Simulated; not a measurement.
Input and command of a calculation (plane waves; scalar-relativistic PAW potentials unless the input names others):

```yaml
crystal:
  lattice:
    - [3.1872337797, 0.0, 0.0]
    - [-1.5936168898, 2.760225421, 0.0]
    - [0.0, 0.0, 5.1520568525]
  atoms:
    - { symbol: Zn, position: [0.3248357188, 0.6864963881, -0.0022374483] }
    - { symbol: Zn, position: [0.6597699185, 0.3157145447, 0.4946522764] }
    - { symbol: O, position: [0.3549075622, 0.6625668004, 0.3819189966] }
    - { symbol: O, position: [0.6604868005, 0.3352222668, 0.8898661753] }
basis:
  ecutwfc: 420
  xc_grid: 2
kpoints:
  mp_grid: { grid: [12, 12, 6] }
hamiltonian:
  xc: lda
scf:
  occupations: { method: gaussian, width: 0.05 }
output:
  forces: true
  eigenvalues: true
  stress: true
```

```bash
dft run input.yaml --threads 1 --pin off --max-ram 2560MiB --backend cpu --events-out ev --progress --plain --runs-dir out
```

Abridged log:
```
Basis set: ecut = 420 eV, 881 PW (Γ), exchange–correlation on 48×48×72 points (8 copies of the dense FFT grid, shifted against one another)
Bands: 22, of which v1, the nominal top of the filled ones, is band 18 counted from 1 (17 counted from 0)
Symmetry: 1 space group operations
k-points: 436 of 864 (time reversal used)
SCF iter   1: F=—  HF=-7603.895645 eV  |F-HF|=—  |Δ(HF+E_count)|=         —  Δρ=1.82e-2  dr2=1.27e-1  ethr=1.77e-3  ⟨swp⟩=6.1  Hψ=42235  notcnv=0
SCF iter   2: F=—  HF=-7603.862575 eV  |F-HF|=—  |Δ(HF+E_count)|=   3.31e-2  Δρ=3.68e-3  dr2=2.57e-3  ethr=3.52e-4  ⟨swp⟩=3.0  Hψ=22672  notcnv=0
SCF iter   3: F=—  HF=-7603.861870 eV  |F-HF|=—  |Δ(HF+E_count)|=   7.04e-4  Δρ=2.08e-3  dr2=1.06e-3  ethr=7.15e-6  ⟨swp⟩=1.0  Hψ=9592  notcnv=0
SCF iter   4: F=—  HF=-7603.861597 eV  |F-HF|=—  |Δ(HF+E_count)|=   2.73e-4  Δρ=7.21e-4  dr2=1.33e-4  ethr=2.95e-6  ⟨swp⟩=2.3  Hψ=16715  notcnv=0
SCF iter   5: F=—  HF=-7603.861518 eV  |F-HF|=—  |Δ(HF+E_count)|=   7.96e-5  Δρ=1.86e-4  dr2=1.13e-5  ethr=3.68e-7  ⟨swp⟩=2.0  Hψ=16568  notcnv=0
SCF iter   6: F=—  HF=-7603.861522 eV  |F-HF|=—  |Δ(HF+E_count)|=   4.82e-6  Δρ=3.39e-5  dr2=4.18e-7  ethr=3.14e-8  ⟨swp⟩=2.2  Hψ=16681  notcnv=0
SCF iter   7: F=—  HF=-7603.861523 eV  |F-HF|=—  |Δ(HF+E_count)|=   4.65e-8  Δρ=2.58e-5  dr2=2.35e-7  ethr=2.78e-10  ⟨swp⟩=6.0  Hψ=45277  notcnv=0
SCF iter   8: F=-7603.861523 eV  HF=-7603.861522 eV  |F-HF|=5.21e-9  |Δ(HF+E_count)|=   2.94e-8  Δρ=7.10e-6  dr2=2.18e-8  ethr=2.78e-10  ⟨swp⟩=2.3  Hψ=37001  notcnv=0
SCF 1 converged in 8 iterations: F = -7603.861523 eV  dr2 = 2.18e-8
SCF converged after 8 iterations
Free energy (F): -7603.861523 eV
Harris-Foulkes:  -7603.861522 eV  (|F-HF|=5.21e-9)
Internal energy: -7603.861523 eV  (E = F + TS)
E sigma→0 (E₀):  -7603.861523 eV
Fermi energy:    7.970825 eV
--- Forces (eV/Å), atoms counted from 1 ---
  atom   1  Zn     0.29750578    -0.54060579     0.24191403
  atom   2  Zn     0.48682691     0.30962558     0.52634310
  atom   3  O     -0.61337852    -0.23470394    -0.09530383
  atom   4  O     -0.17095866     0.46568491    -0.67295204
--- Stress (GPa, compression-positive) ---
       -0.054317      -1.192944       1.468025
       -1.192944       5.428107      -0.468781
        1.468025      -0.468781      -3.006911
  P = ⅓ Tr σ = 0.7890 GPa (7.890 kbar)
```

Apart from outputs and empty bands, the input differs from a reference run on usual settings in basis.xc_grid: not typed → 2. The reference, at the same geometry (not necessarily relaxed), gave pressure 0.79 GPa, largest force 0.836 eV/Å, gap on the mesh 0.81 eV. This run converged in 8 SCF iterations (reference: 8) with an energy at zero smearing within 0.01 meV/atom of the reference's, pressure 0.79 GPa, largest force 0.836 eV/Å, gap on the mesh 0.81 eV.

It took 54 s on 1 thread of Arm Neoverse V1 (shared host), peak memory 0.65 GiB.